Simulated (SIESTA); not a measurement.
The system is CuO (Tenorite).

```xyz
4
Lattice="2.3418 -1.7113 0.0000 2.3418 1.7113 0.0000 -0.8500 0.0000 5.0579" Properties=species:S:1:pos:R:3 pbc="T T T"
Cu    0.7459   -0.8557    2.5289
Cu    1.1709    0.8557    0.0000
O     1.7043    0.2793    3.7934
O     2.1293   -0.2793    1.2645
```

Base run:

```yaml
Program: SIESTA 5.4.2
Functional: PBE
Potentials_or_basis: SG15 1.2 NC or PseudoDojo by element (PBE files)
Basis: DZP (energy shift 0.002 Ry)
Grid_cutoff: 800 Ry
Energy_shift: 0.002 Ry
k_mesh: 10 × 10 × 5
Occupations: fermi-dirac, width 0.05 eV
Spin: no spin polarisation
```

Its results: band gap on the k mesh none (metal or under the smearing width); pressure 8.8 GPa; largest force 0.024 eV/Å.

Q: The run is repeated on the same cell with these changes: potentials or basis from SG15 1.2 NC or PseudoDojo by element (PBE files) to PseudoDojo 0.5 stringent (PBE files). What comes out?

A: Band gap on the k mesh none (metal or under the smearing width); pressure 7.1 GPa; largest force 0.078 eV/Å.

Caveats: semicore shells carry a single zeta, which can move pressures by several GPa and volumes by a few percent; the basis of atomic orbitals isn't converged, which shifts pressures, moduli and gaps; the run has no spin polarisation; semilocal functionals often make such compounds metallic where correlation or magnetic order opens a gap, which also shifts bond lengths.

Not every run made on this cell is shown here.

Of two timed runs behind this (PBE band structure; inputs of 4 atoms), the shorter took 46 s of wall time and the longer 57 s, on one thread of Arm Neoverse V2. Launch command: `siesta < CuO.fdf > CuO.out 2>&1`. The hosts were shared with other jobs, which can slow a run.
